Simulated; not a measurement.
## Mg: the effect of target pressure

Mg:

```
Mg
1.0
     3.20930    0.00000    0.00000
    -1.60465    2.77934    0.00000
     0.00000    0.00000    5.21030
Mg
2
Cartesian
  1.6047 0.9264 3.9077
  0.0000 1.8529 1.3026
```

Alike in all runs:

- Program: an electronic-structure code
- Task: relaxation of cell and atoms
- Functional: PBEsol
- Potentials or basis: all-electron LAPW, scalar-relativistic
- Basis error allowed: 0.001 eV/atom
- k mesh: 10 × 10 × 5
- Occupations: fermi-dirac, width 0.05 eV
- Spin: no spin polarisation

Each run relaxes the cell or the atoms first.

```csv
target pressure,relaxed volume (Å³/atom)
0 GPa,22.56
5 GPa,20.25
10 GPa,?
20 GPa,16.71
30 GPa,15.37
```

What does the run with target pressure 10 GPa give?

Relaxed volume 18.72 Å³/atom.

Worked out: In Murnaghan's law V^(-B') rises as a straight line in P. The other rows fit best with B' = 3.3, V0 = 22.55 Å³/atom and B0 = 39 GPa, which gives 18.73 Å³/atom at 10 GPa, against the run's 18.72.

Caveats: the volume moved by over 15 % (some runs).

Time and hardware: 5 timed runs behind this (PBEsol cell relaxation; inputs of 2 atoms) took 18 to 28 s of wall time each (median 23 s), on one thread of Intel Xeon at 2.5 GHz (Skylake/Cascade Lake). The hosts were shared, and the program was a development build.
